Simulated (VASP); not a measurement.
# EuO (base) (Fm-3m) in VASP: a series of runs

The runs below take EuO (base) through single point, relaxation of cell and atoms, with PBE.

All numbers are computed with VASP 6.6.1; they aren't measurements. Logs are shortened: lines on timing, memory, paths and dates and some standing lists are left out, and cuts for length are marked.

**What was measured.**

From a printed reference work, monograph, for a bulk crystal of EuO at 300 K: band gap 1.115 eV (optical).

The results are compared with them further down.

### Step 1. The cell of the first run

The structure is cubic, space group Fm-3m (No. 225). Conventional cell: a = 5.061 Å, b = 5.061 Å, c = 5.061 Å, α = 90.00°, β = 90.00°, γ = 90.00°. Within 3.3 Å of Eu (site symmetry m-3m) lie 6 O at 2.53 Å. O (site symmetry m-3m) has 6 Eu at 2.53 Å within 3.3 Å.

### Step 2. Single point, PBE, collinear spin, ferromagnetic start

File INCAR:

```
SYSTEM = EuO
PREC = Accurate
ENCUT = 600
EDIFF = 1E-6
ISMEAR = 0
SIGMA = 0.1
LREAL = .FALSE.
LASPH = .TRUE.
NELM = 200
ALGO = Normal
ISIF = 2
LWAVE = .FALSE.
LCHARG = .FALSE.
ISPIN = 2
MAGMOM = 7.28 0
LORBIT = 11
LMAXMIX = 6
GGA = PE
NBANDS = 22
GGA_COMPAT = .FALSE.
```

File KPOINTS:

```
regular mesh
0
G
  14 14 14
  0 0 0
```

File POSCAR:

```
EuO
1.0
    0.0000000000      2.5306088065      2.5306088065
    2.5306088065      0.0000000000      2.5306088065
    2.5306088065      2.5306088065      0.0000000000
Eu O
1 1
Direct
    0.0000000000      0.0000000000      0.0000000000
    0.5000000000      0.5000000000      0.5000000000
```

Potentials or basis: VASP PAW PBE potentials, release 64 (Eu, O).

Command:

```
> cat potpaw_PBE.64/Eu/POTCAR potpaw_PBE.64/O/POTCAR > POTCAR
> mpirun -np 1 vasp_std > vasp.out
```

OUTCAR:

```text
SYSTEM = EuO
   PREC = Accurate
   ENCUT = 600
   EDIFF = 1E-6
   ISMEAR = 0
   LREAL = .FALSE.
   LASPH = .TRUE.
   NELM = 200
   ISIF = 2
   ISPIN = 2
   LORBIT = 11
   GGA = PE

 ion  position               nearest neighbor table
   1  0.000  0.000  0.000-   2 2.53   2 2.53   2 2.53   2 2.53   2 2.53   2 2.53
   2  0.500  0.500  0.500-   1 2.53   1 2.53   1 2.53   1 2.53   1 2.53   1 2.53

  LATTYP: Found a face centered cubic cell.
 ALAT       =     5.0612176130

  Lattice vectors:

 A1 = (   0.0000000000,   2.5306088065,   2.5306088065)
 A2 = (   2.5306088065,   0.0000000000,   2.5306088065)
 A3 = (   2.5306088065,   2.5306088065,   0.0000000000)

Analysis of symmetry for initial positions (statically):
=====================================================================
 Subroutine PRICEL returns:
 Original cell was already a primitive cell.

 Routine SETGRP: Setting up the symmetry group for a
 face centered cubic supercell.

 Subroutine GETGRP returns: Found 48 space group operations
 (whereof 48 operations were pure point group operations)
 out of a pool of 48 trial point group operations.

The static configuration has the point symmetry O_h .

Analysis of symmetry for dynamics (positions and initial velocities):
=====================================================================
 Subroutine PRICEL returns:
 Original cell was already a primitive cell.

 Routine SETGRP: Setting up the symmetry group for a
 face centered cubic supercell.

 Subroutine GETGRP returns: Found 48 space group operations
 (whereof 48 operations were pure point group operations)
 out of a pool of 48 trial point group operations.

The dynamic configuration has the point symmetry O_h .

Analysis of structural, dynamic, and magnetic symmetry:
=====================================================================
 Subroutine PRICEL returns:
 Original cell was already a primitive cell.

 Routine SETGRP: Setting up the symmetry group for a
 face centered cubic supercell.

 Subroutine GETGRP returns: Found 48 space group operations
 (whereof 48 operations were pure point group operations)
 out of a pool of 48 trial point group operations.

The overall configuration has the point symmetry O_h .

 Subroutine INISYM returns: Found 48 space group operations
 (whereof 48 operations are pure point group operations),
 and found     1 'primitive' translations

[... 111 lines left out ...]
   IALGO  =     38    algorithm
   IMIX   =      4    mixing-type and parameters
     AMIX     =   0.40;   BMIX     =  1.00
     AMIX_MAG =   1.60;   BMIX_MAG =  1.00
  volume/ion in A,a.u.               =      16.21       109.36
  Fermi-wavevector in a.u.,A,eV,Ry     =   1.460211  2.759400 29.010582  2.132218
  Thomas-Fermi vector in A             =   2.576688
   LORBIT       =     11    0 simple, 1 ext, 2 COOP (PROOUT), +10 PAW based schemes
   GGA     = PE    functional components
   LHFCALC =     F    Hartree Fock is set to
   AEXX    =    0.0000 exact exchange contribution
   IVDW    =     0    specifies the selected vdW correction
   LEPSILON=     F    determine dielectric tensor
   LRPA    =     F    only Hartree local field effects (RPA)
 spin polarized calculation
 Gauss-broadening in eV      SIGMA  =   0.10
  energy-cutoff  :      600.00
  volume of cell :       32.41
 maximum number of plane-waves:      1106
 NGX is ok and might be reduce to    30
   NGX = 15   NGY = 15   NGZ = 15

 number of electron      23.0000000 magnetization       6.9412128

 Free energy of the ion-electron system (eV)
  ---------------------------------------------------
  ext. energy  EPLUGINS =         0.00000000
  ---------------------------------------------------
  free energy    TOTEN  =       -22.04546948 eV

  energy without entropy =      -22.03890585  energy(sigma->0) =      -22.04218766

 E-fermi :   5.0189     XC(G=0): -11.1320

 val. band max:        5.0060866426   @ k =  -0.0714   0.0714   0.0000
 cond. band min:       5.0239618493   @ k =   0.4286   0.3571   0.0000
 fundamental gap:      0.0178752067
 Fermi energy:         5.0188984121

 spin component 1

 k-point     1 :       0.0000    0.0000    0.0000
  band No.  band energies     occupation
      1     -36.5017      1.00000
      2     -14.8383      1.00000
      3     -14.8383      1.00000
      4     -14.8383      1.00000
      5     -13.9064      1.00000
      6       1.0002      1.00000
[... 589 lines left out ...]
     21      11.3855      0.00000
     22      17.7561      0.00000

 [... further k-points ...]

 spin component 2

 k-point     1 :       0.0000    0.0000    0.0000
  band No.  band energies     occupation
      1     -33.4681      1.00000
      2     -13.9756      1.00000
      3     -12.5486      1.00000
      4     -12.5486      1.00000
      5     -12.5486      1.00000
      6       1.0902      1.00000
[... 589 lines left out ...]
     21      12.4512      0.00000
     22      19.4256      0.00000

 [... further k-points ...]
[... 5 lines left out ...]
  --------------------------------------------------------------------------------------
  -------------------------------------------------------------------------------------
  Total       -0.0388580     -0.0388580     -0.0388580     -0.0000000      0.0000000     -0.0000000
  in kB       -1.9208162     -1.9208162     -1.9208162     -0.0000000      0.0000000     -0.0000000
  external PRESSURE =      -1.9208162 kB  Pullay stress =       0.0000000 kB

 VOLUME and BASIS-vectors are now :
 -----------------------------------------------------------------------------
  energy-cutoff  :      600.00
  volume of cell :       32.41
      direct lattice vectors                 reciprocal lattice vectors
     0.000000000  2.530608807  2.530608807    -0.197580914  0.197580914  0.197580914
     2.530608807  0.000000000  2.530608807     0.197580914 -0.197580914  0.197580914
     2.530608807  2.530608807  0.000000000     0.197580914  0.197580914 -0.197580914

 POSITION                                       TOTAL-FORCE (eV/Angst)
 -----------------------------------------------------------------------------------
      0.00000      0.00000      0.00000         0.000000     -0.000000     -0.000000
      2.53061      2.53061      2.53061        -0.000000      0.000000      0.000000
 -----------------------------------------------------------------------------------
    total drift:                                0.000000      0.000000      0.000000

  FREE ENERGIE OF THE ION-ELECTRON SYSTEM (eV)
  ---------------------------------------------------
  free  energy   TOTEN  =       -22.0454694778 eV

  energy  without entropy=      -22.0389058477  energy(sigma->0) =      -22.04218766

 total charge

# of ion       s       p       d       f       tot
--------------------------------------------------
    1        2.033   5.768   0.429   6.599  14.828
    2        1.552   3.411   0.000   0.000   4.963
--------------------------------------------------
tot          3.585   9.179   0.429   6.599  19.791

 magnetization (x)

# of ion       s       p       d       f       tot
--------------------------------------------------
    1       -0.012  -0.105   0.148   6.540   6.571
    2       -0.004  -0.092   0.000   0.000  -0.096
--------------------------------------------------
tot         -0.017  -0.196   0.148   6.540   6.475
```

OSZICAR:

```text
N       E                     dE             d eps       ncg     rms          rms(c)
DAV:   1     0.153863871459E+03    0.15386E+03   -0.95606E+03 12844   0.542E+03
DAV:   2     0.126766931280E-01   -0.15385E+03   -0.13258E+03 12434   0.429E+02
DAV:   3    -0.186090662989E+02   -0.18622E+02   -0.18105E+02 12826   0.120E+02
DAV:   4    -0.209562820242E+02   -0.23472E+01   -0.23176E+01 17442   0.264E+01
DAV:   5    -0.210180444306E+02   -0.61762E-01   -0.61707E-01 14066   0.631E+00    0.305E+01
DAV:   6    -0.230467882004E+02   -0.20287E+01   -0.12671E+01 14008   0.642E+01    0.271E+01
DAV:   7    -0.220100587203E+02    0.10367E+01   -0.45889E+00 14556   0.598E+01    0.182E+01
DAV:   8    -0.220559500438E+02   -0.45891E-01   -0.48324E-01 14070   0.964E+00    0.102E+01
DAV:   9    -0.220581186903E+02   -0.21686E-02   -0.20744E-01 15664   0.733E+00    0.425E+00
DAV:  10    -0.220529890186E+02    0.51297E-02   -0.91299E-02 13870   0.535E+00    0.282E+00
DAV:  11    -0.220452604727E+02    0.77285E-02   -0.14273E-02 14662   0.189E+00    0.824E-01
DAV:  12    -0.220454632073E+02   -0.20273E-03   -0.13779E-03 16812   0.428E-01    0.325E-01
DAV:  13    -0.220454799837E+02   -0.16776E-04   -0.39857E-04 15864   0.324E-01    0.916E-02
DAV:  14    -0.220454697859E+02    0.10198E-04   -0.43732E-05 15914   0.833E-02    0.519E-02
DAV:  15    -0.220454694778E+02    0.30811E-06   -0.61083E-06 13196   0.286E-02
   1 F= -.22045469E+02 E0= -.22042188E+02  d E =-.656363E-02  mag=     6.9417
```

Wall time 4.3 min (1 thread of Intel Xeon Platinum 8259CL at 2.50GHz (Skylake/Cascade Lake), shared host); peak memory 0.31 GiB.

What came out:

| Property | Result |
| --- | --- |
| Free energy | -22.0455 eV |
| Pressure | -0.2 GPa |
| Net moment | 6.94 μB per cell |
| Site moments | Eu +6.57; O -0.10 μB |
| Valence electrons inside the program's atomic spheres | Eu 14.83; O 4.96 |

Caveat: spin-orbit coupling is left out, which moves the levels of the heavy elements; a cell with one magnetic atom can't hold antiferromagnetic order, which such compounds often take; without U or exact exchange the f levels are misplaced, which can close gaps and shift moments and volumes. The state reached can hang on the start; a lower one may exist.

### Step 3. Relaxation of cell and atoms, PBE, collinear spin, ferromagnetic start

This run uses another cell than the first one, of 17.01 Å³/atom, 1.050 times its volume.

File INCAR:

```
PREC = Accurate ; ENCUT = 600
EDIFF = 1E-7 ; ISMEAR = 0
SIGMA = 0.1 ; LREAL = F
LASPH = T ; NELM = 200
ALGO = Normal ; ISIF = 3
LWAVE = F ; LCHARG = F
ISPIN = 2 ; MAGMOM = 7.28 0
LORBIT = 11 ; LMAXMIX = 6
GGA = PE ; IBRION = 2
NSW = 100 ; EDIFFG = -0.002
GGA_COMPAT = F ; NELMIN = 4
```

File KPOINTS:

```
regular mesh
0
Gamma
  14 14 14
```

File POSCAR:

```
EuO
1.0
    0.0000000000      2.5719500000      2.5719500000
    2.5719500000      0.0000000000      2.5719500000
    2.5719500000      2.5719500000      0.0000000000
Eu O
1 1
Direct
    0.0000000000      0.0000000000      0.0000000000
    0.5000000000      0.5000000000      0.5000000000
```

Potentials or basis: VASP PAW PBE potentials, release 64 (Eu, O).

Command:

```
> cat potpaw_PBE.64/Eu/POTCAR potpaw_PBE.64/O/POTCAR > POTCAR
> mpirun -np 1 vasp_std > vasp.out
```

Run time: 16 min. Hardware: 1 thread of Intel Xeon Platinum 8259CL at 2.50GHz (Skylake/Cascade Lake), shared host; peak memory 0.32 GiB.

Results (log left out):

```
Free energy                                           : -22.0480 eV
Relaxed volume                                        : 16.14 Å³/atom
Relaxed cell                                          : a = 3.574 Å, b = 3.574 Å, c = 3.574 Å, α = 60.00°, β = 60.00°, γ = 60.00°
Space group after relaxing (to 0.05 Å)                : Fm-3m (No. 225)
Energy gained by relaxing                             : 12.7 meV/atom
Ionic steps                                           : 3
Pressure after relaxing                               : 0.0 GPa
Net moment                                            : 6.94 μB per cell
Site moments                                          : Eu +6.57; O -0.10 μB
Valence electrons inside the program's atomic spheres : Eu 14.83; O 4.96
```

Step by step:
```tsv
step	energy change (eV)	largest force (eV/Å)	pressure (GPa)	volume (Å³)
1	0.0000	0.0000	-4.43	34.03
2	-0.0228	0.0000	1.68	31.76
3	-0.0255	0.0000	0.02	32.29
```

Final structure:
```xyz
2
Lattice="0.0000 2.5273 2.5273 2.5273 0.0000 2.5273 2.5273 2.5273 0.0000" Properties=species:S:1:pos:R:3 pbc="T T T"
Eu    0.0000    0.0000    0.0000
O     2.5273    2.5273    2.5273
```

Levels at points of the mesh, in eV from the Fermi level:
Spin up:
```
           k point  band 13  band 14  band 15  band 16  band 17  band 18
(0.00, 0.00, 0.00)    -0.18     0.07     0.07     0.07     1.60     1.60
(0.50, 0.00, 0.00)    -0.31    -0.29    -0.26     2.32     4.51     4.51
(0.50, 0.50, 0.00)    -0.40    -0.32    -0.05    -0.05     3.66     5.93
```
Spin down:
```csv
k point,band 4,band 5,band 6,band 7,band 8,band 9,band 10,band 11,band 12,band 13
"(0.00, 0.00, 0.00)",-17.56,-17.56,-3.94,-3.94,-3.94,0.92,2.71,2.71,2.71,3.60
"(0.50, 0.00, 0.00)",-17.67,-16.30,-6.01,-5.09,-5.09,3.14,3.65,4.08,4.08,4.49
"(0.50, 0.50, 0.00)",-18.05,-18.05,-3.86,-3.84,-3.84,-0.40,4.13,4.21,4.35,4.35
```

Caveat: spin-orbit coupling is left out, which moves the levels of the heavy elements; a cell with one magnetic atom can't hold antiferromagnetic order, which such compounds often take; without U or exact exchange the f levels are misplaced, which can close gaps and shift moments and volumes. With open d or f shells a metallic result of PBE can be an artefact of self-interaction; +U or a hybrid may open a gap.

### Step 4. Against experiment

Step 2. A measured gap of EuO is 1.115 eV (optical; 300 K; a printed reference work, monograph); the calculated 0.00 eV misses it by -1.11 eV. So large a miss can be the level of theory's own, or it may mean another phase, state or a wrong row. Spin-orbit coupling on Eu is left out. The value is that of PBE on a finite k mesh, which can miss the band edges, without temperature or zero-point motion. Semilocal functionals fall short of measured gaps as a rule. The run's magnetic order (collinear spin, ferromagnetic start) needn't be the measured crystal's.
